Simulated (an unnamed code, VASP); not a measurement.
**Cross-check of Hf2Cu between VASP and the unnamed code**

One calculation is typed for both programs; each brings its own data sets. How far apart do they land? The cell is taken from a series of runs on this material, whose earlier steps may have relaxed, scaled, displaced or heated it; both programs get it as it stands. Valence electrons are named where the data sets of a main pair hold unlike numbers.

Method: plane waves, with VASP 6.6.1 beside it; PBEsol with D3(BJ), in the unnamed code.

**1. The starting structure**

The cell holds 6 atoms: 4 Hf and 2 Cu. Its edges and angles: a = 3.170 Å, b = 3.170 Å, c = 24.352 Å, α = 90.0°, β = 90.0°, γ = 90.0°. It derives from Hf2Cu. The (0 0 1) slab of Hf2Cu, cut from the database cell (so at first; earlier steps may have moved the atoms). Vacuum lies along c.

**2. The unnamed code: single point, PBEsol with D3(BJ)**

The unnamed code runs on its default PAW (the set named soft_2) files.

A single point takes one fixed geometry, so differences don't come from the geometry; what else differs is listed under the comparison.

The input, input.yaml:

```yaml
crystal:
  lattice:
    - [3.1695, 0.0, 0.0]
    - [0.0, 3.1695, 0.0]
    - [0.0, 0.0, 24.351972]
  atoms:
    - { symbol: Hf, position: [0.5, 0.5, 0.30798327] }
    - { symbol: Hf, position: [0.0, 0.0, 0.39027616] }
    - { symbol: Hf, position: [0.0, 0.0, 0.52907229] }
    - { symbol: Hf, position: [0.5, 0.5, 0.61217633] }
    - { symbol: Cu, position: [0.5, 0.5, 0.46342539] }
    - { symbol: Cu, position: [0.0, 0.0, 0.67413372] }
hamiltonian:
  xc: pbesol
  pseudopotentials: { kind: paw }
  dispersion: d3bj
kpoints:
  mp_grid: { grid: [8, 8, 1] }
scf:
  occupations: { method: gaussian, width: 0.1 }
  n_extra_bands: 5
efield:
  axis: 3
  dipole_correction: true
  ramp_width: 0.04
output:
  forces: true
  eigenvalues: true
  write_density: true
  write_potential: true
  elf: true
  volumetric_format: npy
```

Started as:

```bash
> dft run input.yaml --threads 4 --pin off --max-ram 9216MiB --backend cpu --events-out ev --progress --plain --runs-dir out
```

Numbers of over 12 decimals in the logs are rounded to 6 here.

Log:

```text
scf.n_extra_bands = 5 over 71 filled bands (N_el = 142.0): the run solves 76 bands
Engine: dft, aarch64-unknown-linux-gnu
Pseudopotentials: kind: paw
Pseudopotential: Hf, paw, valence charge 26, recommended cutoff 420 eV (normal), Hf.paw
Pseudopotential: Cu, paw, valence charge 19, recommended cutoff 420 eV (normal), Cu.paw
Functional definition: PBEsol
  exchange = pbesol_x
  correlation = pbesol_c
Crystal: 6 atoms, lattice volume = 244.633 Å³
Basis set: ecut = 420 eV, 4801 PW (Γ), exchange–correlation on 48×48×360 points (8 copies of the dense FFT grid, shifted against one another)
Bands: 76, of which v1, the nominal top of the filled ones, is band 71 counted from 1 (70 counted from 0)
Symmetry: 8 space group operations
Space group: P4mm (ITA 99), of the structure as read, at distance tolerance 6.3e-5 Å
k-points: 15 of 64
Non-local potential: Hf, projectors of the file, l = 0: 3, l = 1: 2, l = 2: 2, l = 3: 3
Non-local potential: Cu, projectors of the file, l = 0: 3, l = 1: 2, l = 2: 3, l = 3: 1
PAW form: soft (Blöchl's): semilocal exchange-correlation on the pseudo side does not see the compensation charge
PAW frozen core: Hf, regenerated for the run's functional, and the local potential with it (the file was generated under x = pbe(κ = 0.804, μ = 0.219515), c = pbe(β = 0.066725))
PAW frozen core: Cu, regenerated for the run's functional, and the local potential with it (the file was generated under x = pbe(κ = 0.804, μ = 0.219515), c = pbe(β = 0.066725))
PAW one-centre angular grid: Hf, 590 points (default); XC on 64 Gauss nodes
PAW one-centre angular grid: Cu, 590 points (default); XC on 64 Gauss nodes
Initial density: superposition of atomic densities (neutral atoms: chi_scale 0, normalization atom), corrected by the library's trained network
Initial wavefunctions: pseudopotential atomic-orbital guess
Functional: x = pbesol(κ = 0.804, μ = 0.123457), c = pbesol(β = 0.046)
SCF iter   1: F=—  HF=-75570.552878 eV  |F-HF|=—  |Δ(HF+E_count)|=         —  Δρ=1.27e-2  dr2=1.53e0  ethr=1.77e-3  p=-0.040 e·Å  D=-2.98e-2 V/Å  ΔV_dip=0.73 eV  dr2_dipole=8.50e-1  V_vac-E_F(+/−)=4.88/4.16 eV  ⟨swp⟩=6.1  Hψ=3831  notcnv=0
efield: sawtooth ramp at fractional position 0.9711 (placed from the atoms, in the widest stretch of the axis that holds none; the zero of the levels goes with the place), width 0.0400; the density the first Hamiltonian is built on has a dipole p = -0.040 e·Å; the dipole correction subtracts the counter field D = -2.98e-2 V/Å, which shifts the + side's vacuum level by +0.73 eV against the − side's; the planar-averaged density in the ramp window peaks in size at 1.2e-4 e/Å³
preconditioner: auto → LDOS  [metal: Δε(μ)=0.052 eV  Ē_g=13.660 eV  σ=0.100 eV  W_gap=0.28  n_scr=62 (ndim 8)  ℏωp=25.8 eV  f_vac=0.511  D(μ)=5.16/eV (n_scr^D=14)  β→1.0]
SCF iter   2: F=—  HF=-75570.771053 eV  |F-HF|=—  |Δ(HF+E_count)|=   2.18e-1  Δρ=3.18e-2  dr2=1.69e0  ethr=1.08e-3  p=-0.020 e·Å  D=-1.49e-2 V/Å  ΔV_dip=0.36 eV  dr2_dipole=2.04e-2  V_vac-E_F(+/−)=4.51/4.15 eV  ⟨swp⟩=2.3  Hψ=2534  notcnv=0  defer=5
SCF iter   3: F=—  HF=-75570.567530 eV  |F-HF|=—  |Δ(HF+E_count)|=   2.04e-1  Δρ=1.85e-2  dr2=5.66e-1  ethr=1.08e-3  p=-0.018 e·Å  D=-1.34e-2 V/Å  ΔV_dip=0.33 eV  dr2_dipole=5.05e-3  V_vac-E_F(+/−)=4.47/4.14 eV  ⟨swp⟩=2.0  Hψ=1703  notcnv=0  defer=5
SCF iter   4: F=—  HF=-75570.477757 eV  |F-HF|=—  |Δ(HF+E_count)|=   8.98e-2  Δρ=2.87e-3  dr2=2.86e-2  ethr=3.98e-4  p=-0.023 e·Å  D=-1.70e-2 V/Å  ΔV_dip=0.41 eV  dr2_dipole=4.40e-3  V_vac-E_F(+/−)=4.50/4.09 eV  ⟨swp⟩=2.0  Hψ=1610  notcnv=0  defer=5
SCF iter   5: F=—  HF=-75570.477032 eV  |F-HF|=—  |Δ(HF+E_count)|=   7.24e-4  Δρ=1.97e-3  dr2=7.39e-3  ethr=2.02e-5  p=-0.024 e·Å  D=-1.74e-2 V/Å  ΔV_dip=0.42 eV  dr2_dipole=2.59e-7  V_vac-E_F(+/−)=4.48/4.06 eV  ⟨swp⟩=2.1  Hψ=2289  notcnv=0  defer=5
SCF iter   6: F=—  HF=-75570.476115 eV  |F-HF|=—  |Δ(HF+E_count)|=   9.17e-4  Δρ=3.96e-4  dr2=7.61e-4  ethr=5.20e-6  p=-0.023 e·Å  D=-1.73e-2 V/Å  ΔV_dip=0.42 eV  dr2_dipole=1.80e-5  V_vac-E_F(+/−)=4.47/4.04 eV  ⟨swp⟩=2.4  Hψ=1418  notcnv=0  defer=5
SCF iter   7: F=—  HF=-75570.476310 eV  |F-HF|=—  |Δ(HF+E_count)|=   1.95e-4  Δρ=2.87e-4  dr2=2.28e-4  ethr=5.36e-7  p=-0.027 e·Å  D=-1.99e-2 V/Å  ΔV_dip=0.48 eV  dr2_dipole=8.62e-5  V_vac-E_F(+/−)=4.47/3.99 eV  ⟨swp⟩=3.0  Hψ=1521  notcnv=0  defer=5
SCF iter   8: F=—  HF=-75570.476323 eV  |F-HF|=—  |Δ(HF+E_count)|=   1.30e-5  Δρ=6.91e-5  dr2=3.43e-5  ethr=1.60e-7  p=-0.028 e·Å  D=-2.10e-2 V/Å  ΔV_dip=0.51 eV  dr2_dipole=9.32e-6  V_vac-E_F(+/−)=4.47/3.96 eV  ⟨swp⟩=2.9  Hψ=2132  notcnv=0  defer=5
SCF iter   9: F=—  HF=-75570.476535 eV  |F-HF|=—  |Δ(HF+E_count)|=   2.12e-4  Δρ=5.58e-5  dr2=1.03e-5  ethr=2.42e-8  p=-0.030 e·Å  D=-2.19e-2 V/Å  ΔV_dip=0.53 eV  dr2_dipole=1.57e-6  V_vac-E_F(+/−)=4.47/3.94 eV  ⟨swp⟩=2.3  Hψ=1744  notcnv=0  defer=5
SCF iter  10: F=—  HF=-75570.476539 eV  |F-HF|=—  |Δ(HF+E_count)|=   4.11e-6  Δρ=2.95e-5  dr2=2.66e-6  ethr=7.24e-9  p=-0.030 e·Å  D=-2.23e-2 V/Å  ΔV_dip=0.54 eV  dr2_dipole=2.11e-7  V_vac-E_F(+/−)=4.47/3.93 eV  ⟨swp⟩=2.4  Hψ=1874  notcnv=0  defer=5
SCF iter  11: F=—  HF=-75570.476540 eV  |F-HF|=—  |Δ(HF+E_count)|=   6.45e-7  Δρ=1.29e-5  dr2=6.54e-7  ethr=1.87e-9  p=-0.030 e·Å  D=-2.23e-2 V/Å  ΔV_dip=0.54 eV  dr2_dipole=1.02e-7  V_vac-E_F(+/−)=4.47/3.93 eV  ⟨swp⟩=2.1  Hψ=1713  notcnv=0  defer=5
SCF iter  12: F=—  HF=-75570.476540 eV  |F-HF|=—  |Δ(HF+E_count)|=   3.54e-7  Δρ=7.54e-6  dr2=3.61e-7  ethr=4.60e-10  p=-0.030 e·Å  D=-2.24e-2 V/Å  ΔV_dip=0.54 eV  dr2_dipole=1.09e-7  V_vac-E_F(+/−)=4.47/3.93 eV  ⟨swp⟩=2.3  Hψ=1895  notcnv=0  defer=5
SCF iter  13: F=-75570.476540 eV  HF=-75570.476540 eV  |F-HF|=3.44e-8  |Δ(HF+E_count)|=   4.32e-8  Δρ=2.96e-6  dr2=4.20e-8  ethr=7.04e-11  p=-0.030 e·Å  D=-2.24e-2 V/Å  ΔV_dip=0.54 eV  dr2_dipole=7.04e-9  V_vac-E_F(+/−)=4.47/3.93 eV  ⟨swp⟩=13.5  Hψ=11732  notcnv=0
SCF 1 converged in 13 iterations: F = -75570.476540 eV  dr2 = 4.20e-8
  greatest PAW one-centre occupation: 1.000 electrons in one spin orbital (limit 2), on the Cu atom at site 5 (counted from 0), in its partial waves of l = 0
WARN: The output density's exchange-correlation potential varies sharply where the density is thin. Do not read a vacuum level from v_tot or v_xc, or from such a field of the output density. On a cell that repeats whose density bears no net charge and no dipole along the vacuum's axis use v_es (v_loc + v_h of the components); under efield.dipole_correction with no amplitude use v_es + v_field, which holds any externa [...]
SCF converged after 13 iterations
Free energy (F): -75570.476540 eV
Harris-Foulkes:  -75570.476540 eV  (|F-HF|=3.44e-8)
Internal energy: -75570.454088 eV  (E = F + TS)
E sigma→0 (E₀):  -75570.465314 eV
Entropy (-TS):   -0.022453 eV (-3.742 meV/atom)
Fermi energy:    6.609413 eV
Dipole field:    D = -0.022257 V/Å  (p = -0.030089 e·Å, saw-weighted, corrected)
Work function:   Φ+ = 4.4712 eV   Φ− = 3.9292 eV
Levels:          The Fermi level and band energies are counted from a zero that moves with the ramp; work functions are not
--- Per-component energies (eV) ---
  E_band       = -2341.696045
  E_kinetic    = 2299.815817
  E_local      = -264174.525367  (includes V_loc(G=0)·N_el)
  E_nonlocal   = -4174.829503
  E_hartree    = 130110.939505
  E_xc         = -1368.034399
  E_vxc        = -1293.174263  (∫ρ·V_xc dr)
  E_paw        = -30480.370826  (= ΣΔE_a)
  E_vpaw       = 4779.228934  (= ΣTr[D̂ρ^β])
  E_aug_tail   = 0.000497  (compensation charges beyond the density's cutoff)
  E_efield     = 0.000335  (sawtooth field / dipole correction)
  E_vefield    = -0.156222  (∫n·V_field dr)
  E_ewald      = 92213.449403
  E_disp       = -2.316321  (pairwise vdW)
  E_core_change = 5.416771  (= ΣΔE_core)
  E_smearing   = -0.022453  (= −TS)
  E_closure    = -0.000000  (closes the sum)
  Σ components = -75570.476540   (vs F -75570.476540, Δ=0.00e0)
--- Forces (eV/Å), atoms counted from 1 ---
  atom   1  Hf     0.00000000     0.00000000     0.39595582
  atom   2  Hf    -0.00000000     0.00000000    -0.06593612
  atom   3  Hf     0.00000000    -0.00000000     0.01407510
  atom   4  Hf     0.00000000     0.00000000     0.02320946
  atom   5  Cu    -0.00000000    -0.00000000    -0.32931995
  atom   6  Cu    -0.00000000    -0.00000000    -0.03803685
  max |Σ_I F_I| component: 5.25e-5 eV/Å
--- Band table (eV; the first three rows and the last of 15) ---
  k-point 0: bands = [... 67 lower, 5.1042, 5.1840, 5.7448, 6.7271, 7.2321, 7.4076, 8.1919, 8.1919, ... 1 higher]
  k-point 1: bands = [... 67 lower, 5.2502, 5.3000, 5.7752, 6.6832, 7.3867, 7.4629, 8.0290, 8.3210, ... 1 higher]
  k-point 2: bands = [... 67 lower, 5.5721, 5.6510, 5.9400, 6.5186, 7.2481, 7.5115, 7.8671, 8.2033, ... 1 higher]
  k-point 14: bands = [... 67 lower, 4.5576, 5.5184, 5.5184, 6.4675, 6.4675, 8.0146, 8.0146, 8.6812, ... 1 higher]
```

The job ended after 12 s (4 threads of Arm Neoverse V2, shared host; peak memory 0.83 GiB).

**3. VASP: single point, PBEsol with D3(BJ)**

The same cell, functional, mesh and smearing now go to VASP, with its own data sets.

Lines of VASP's logs that name or quote its potential files are left out.

The input, INCAR:

```
SYSTEM = Hf2Cu
PREC = Accurate
ENCUT = 400
EDIFF = 1E-06
NELM = 100
ISMEAR = 0
SIGMA = 0.1
LREAL = .FALSE.
ALGO = Normal
GGA = PS
IVDW = 12
NBANDS = 38
LASPH = .TRUE.
LORBIT = 11
LWAVE = .FALSE.
LCHARG = .FALSE.
KPAR = 2
ISIF = 0
LDIPOL = .TRUE.
IDIPOL = 3
DIPOL = 0.5 0.5 0.497
LVHAR = .TRUE.
```

The input, POSCAR:

```
Hf2Cu
1.0
    3.1695000000      0.0000000000      0.0000000000
    0.0000000000      3.1695000000      0.0000000000
    0.0000000000      0.0000000000     24.3519720000
Hf Cu
4 2
Direct
    0.5000000000      0.5000000000      0.3079832700
    0.0000000000      0.0000000000      0.3902761600
    0.0000000000      0.0000000000      0.5290722900
    0.5000000000      0.5000000000      0.6121763300
    0.5000000000      0.5000000000      0.4634253900
    0.0000000000      0.0000000000      0.6741337200
```

The input, KPOINTS:

```
Automatic mesh
0
Gamma
8 8 1
0 0 0
```

Potentials, in the order of the species: Hf_pv and Cu (PBE family, release 64).

Started as:

```bash
> mpirun -np 2 vasp_std
```

Log:

```text
[banner, memory and clock lines left out]
running    2 mpi-ranks, on    1 nodes
 distrk:  each k-point on    1 cores,    2 groups
 distr:  one band on    1 cores,    1 groups

 POSCAR found type information on POSCAR HfCu
 POSCAR found :  2 types and       6 ions
|                                                                             |
|               ----> ADVICE to this user running VASP <----                  |
|                                                                             |
|     You enforced a specific xc type in the INCAR file but a different       |
|     [... a line on the potential file left out ...]
|     I HOPE YOU KNOW WHAT YOU ARE DOING!                                     |
|                                                                             |

 LDA part: xc-table for (Slater+PW92), standard interpolation
 POSCAR, INCAR and KPOINTS ok, starting setup
 FFT: planning ... GRIDC
 FFT: planning ... GRID_SOFT
 FFT: planning ... GRID
 WAVECAR not read
 entering main loop
       N       E                     dE             d eps       ncg     rms          rms(c)
DAV:   1     0.467991945298E+03    0.46799E+03   -0.26487E+04  1210   0.130E+03
DAV:   2    -0.488070185238E+01   -0.47287E+03   -0.45518E+03  1236   0.398E+02
DAV:   3    -0.532345120197E+02   -0.48354E+02   -0.45310E+02  1576   0.126E+02
DAV:   4    -0.569088059662E+02   -0.36743E+01   -0.35893E+01  1860   0.351E+01
DAV:   5    -0.570607170122E+02   -0.15191E+00   -0.15036E+00  1752   0.554E+00    0.125E+02
DAV:   6    -0.776964744572E+02   -0.20636E+02   -0.25850E+02  1778   0.308E+02    0.567E+01
DAV:   7    -0.758357187272E+03   -0.68066E+03   -0.79827E+03  2068   0.194E+02    0.379E+02
DAV:   8    -0.510027348566E+03    0.24833E+03   -0.73074E+02  1758   0.143E+02    0.186E+02
DAV:   9    -0.322454020254E+02    0.47778E+03   -0.19939E+03  2040   0.140E+02    0.604E+01
DAV:  10    -0.493796115181E+02   -0.17134E+02   -0.37981E+02  1496   0.102E+02    0.381E+01
DAV:  11    -0.522045950970E+02   -0.28250E+01   -0.35519E+01  1722   0.575E+01    0.276E+01
DAV:  12    -0.516719835094E+02    0.53261E+00   -0.57810E+00  1784   0.356E+01    0.204E+01
DAV:  13    -0.513999197698E+02    0.27206E+00   -0.70360E+00  1704   0.357E+01    0.147E+01
DAV:  14    -0.507802192669E+02    0.61970E+00   -0.12492E+00  1682   0.891E+00    0.131E+01
[...]
DAV:  58    -0.491805534379E+02   -0.47254E-05   -0.22553E-05  1700   0.307E-02    0.360E-02
DAV:  59    -0.491805576999E+02   -0.42621E-05   -0.36115E-06  1122   0.129E-02    0.317E-02
DAV:  60    -0.491805597769E+02   -0.20769E-05   -0.10376E-06   900   0.864E-03    0.244E-02
DAV:  61    -0.491805621059E+02   -0.23291E-05   -0.11268E-06   924   0.747E-03    0.140E-02
DAV:  62    -0.491805644960E+02   -0.23900E-05   -0.81501E-07   860   0.800E-03    0.920E-03
DAV:  63    -0.491805666936E+02   -0.21976E-05   -0.67523E-07   868   0.652E-03    0.544E-03
DAV:  64    -0.491805688308E+02   -0.21372E-05   -0.90029E-07   840   0.821E-03    0.602E-03
DAV:  65    -0.491805694277E+02   -0.59691E-06   -0.35103E-07   816   0.587E-03
   1 F= -.51496415E+02 E0= -.51485199E+02  d E =-.224313E-01
```

[end of part 1 of 2]

[Lines on the potential files, build, host, timing and source positions are cut from VASP's logs without a mark.]

[Logs are printed without paths, hosts, clocks, repeated set-up lines and the standing remarks that a program may print on its own settings, such as how far it seeks lower states.]

[Hosts, paths, dates, database ids (printed as entryN), source tags and the programs' standing remarks are cut or masked in the printed files.]

[VASP runs that did not converge can be left out without a line of their own.]
